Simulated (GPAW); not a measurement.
The system is FeO (Wuestite).

```
CELL_PARAMETERS angstrom
0.00000 2.15540 2.15540
2.15540 0.00000 2.15540
2.15540 2.15540 0.00000
ATOMIC_POSITIONS crystal
Fe 0.00000 0.00000 0.00000
O 0.50000 0.50000 0.50000
```

```yaml
Program: GPAW 26.7.0
Task: relaxation of cell and atoms
Functional: r2SCAN
Potentials_or_basis: GPAW PAW data sets (gpaw-data 1.2.1)
Cutoff: 800 eV
Basis: pw
k_mesh: 8 × 8 × 8
Occupations: fermi-dirac, width 0.05 eV
Spin: collinear spin, ferromagnetic start
Starting_moments: "[3.0, 0.0] μB"
```

At the start: pressure -4.7 GPa; volume 10.01 Å³/atom.

How do energy, volume and symmetry change on relaxing?

Over 3 steps the energy falls by 2.5 meV/atom and the volume is 9.78 Å³/atom (-2.4 %); space group Fm-3m (No. 225, to 0.05 Å); moment 4.00 μB per cell.

Step by step:
| step | energy change (eV) | largest force (eV/Å) | pressure (GPa) | volume (Å³) |
| --- | --- | --- | --- | --- |
| 1 | 0.0000 | 0.0000 | -4.70 | 20.03 |
| 2 | -0.0028 | 0.0000 | -3.48 | 19.90 |
| 3 | -0.0050 | 0.0000 | 0.08 | 19.56 |

Final structure:
```
Fe O
1.0
     0.00000    2.13835    2.13835
     2.13835    0.00000    2.13835
     2.13835    2.13835    0.00000
Fe O
1 1
Direct
  0.00000 0.00000 0.00000
  0.50000 0.50000 0.50000
```

Caveat: each step starts from the last one's moments, so a moment once lost doesn't come back; the real-space grid changes only in steps as the cell moves; the PAW data sets were made with another functional, which shifts forces and pressure a little; a cell with one magnetic atom can't hold antiferromagnetic order, which such compounds often take.

Time and hardware: the r2SCAN cell relaxation behind this (2 atoms in its input) took 3.3 min on one thread of Arm Neoverse V1. The host was shared with other jobs, which can slow a run.
